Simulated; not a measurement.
A series in displacement on AlGaN2

All atoms of one element of a crystal moved along a line, all else fixed, by plane-wave density functional theory with PAW datasets, free energies less that of the undisturbed cell, pressure positive in compression; scalar-relativistic. The results are calculated, by an electronic-structure code.

The cell before atoms are moved (space group P3m1, No. 156):
```
CELL_PARAMETERS angstrom
3.14530 0.00000 0.00000
-1.57260 2.72390 0.00000
0.00000 0.00000 5.09690
ATOMIC_POSITIONS crystal
Al 0.00000 0.00000 0.99930
Ga 0.66670 0.33330 0.49720
N 0.66670 0.33330 0.11180
N 0.00000 0.00000 0.62820
```

Settings of every row: functional PBE; dispersion none; spin none; wave cutoff 420 eV; k mesh 6x6x4; occupations gaussian; smearing width 0.05 eV; k shift 0x0x0; start as given; moved element Ga; direction 0, 0, 1 Cartesian unit vector.

Limits: coarse k mesh; reference crystal is not relaxed; the cell comes from a prototype or a list of computed structures and needn't be the stable phase.

| row | displacement (Å) | force along direction (eV/Å summed over the moved atoms) | energy change (eV a cell) | pressure (GPa) |
| --- | --- | --- | --- | --- |
| 1 | -0.2 | 5.7526 | 0.5101 | 7.779 |
| 2 | -0.15 | 3.9301 | 0.2694 | 6.344 |
| 3 | -0.1 | 2.3903 | 0.1124 | 5.466 |
| 4 | -0.05 | 1.0899 | 0.0263 | 5.056 |
| 5 | 0 | -0.0043 | 0 | 5.035 |
| 6 | 0.05 | -0.918 | 0.0238 | 5.334 |
| 7 | 0.1 | ? | ? | ? |
| 8 | 0.15 | -2.2771 | 0.1884 | 6.657 |
| 9 | 0.175 | -2.5294 | 0.2485 | 7.102 |
| 10 | 0.2 | -2.7492 | 0.3146 | 7.581 |

Question: what force along direction should row 7 give?

Worked fit of force along direction. Take t = displacement, in Å. The shown rows have t = -0.2, -0.15, -0.1, -0.05, 0, 0.05, 0.15, 0.175, 0.2. Least squares give force along direction = −0.02419 − 20.96485 × t + 37.9487 × t² eV/Å summed over the moved atoms; a straight line predicts inner rows, each left out in turn, worse (root mean square 0.54 against 0.055 eV/Å summed over the moved atoms). The rows lie off it by 0.0659, -0.0443, -0.0615, -0.0290, 0.0199, 0.0596, 0.0380, 0.0015, -0.0500 (root mean square 0.046 eV/Å summed over the moved atoms), a smooth pattern that one more power would take up: the form is only approximate. The withheld row has t = 0.1, so the fit gives −0.02419 − 20.96485 × (0.1) + 37.9487 × (0.1)² = -1.7412 eV/Å summed over the moved atoms.

The calculation gave -1.6706 eV/Å summed over the moved atoms. The fit lies 0.0706 eV/Å summed over the moved atoms (4.2 % of the value, 0.83 % of the column's range) below it; its largest miss of a shown row is 0.0659 eV/Å summed over the moved atoms.

The other values of row 7: energy change 0.0891 eV a cell; pressure 5.893 GPa.
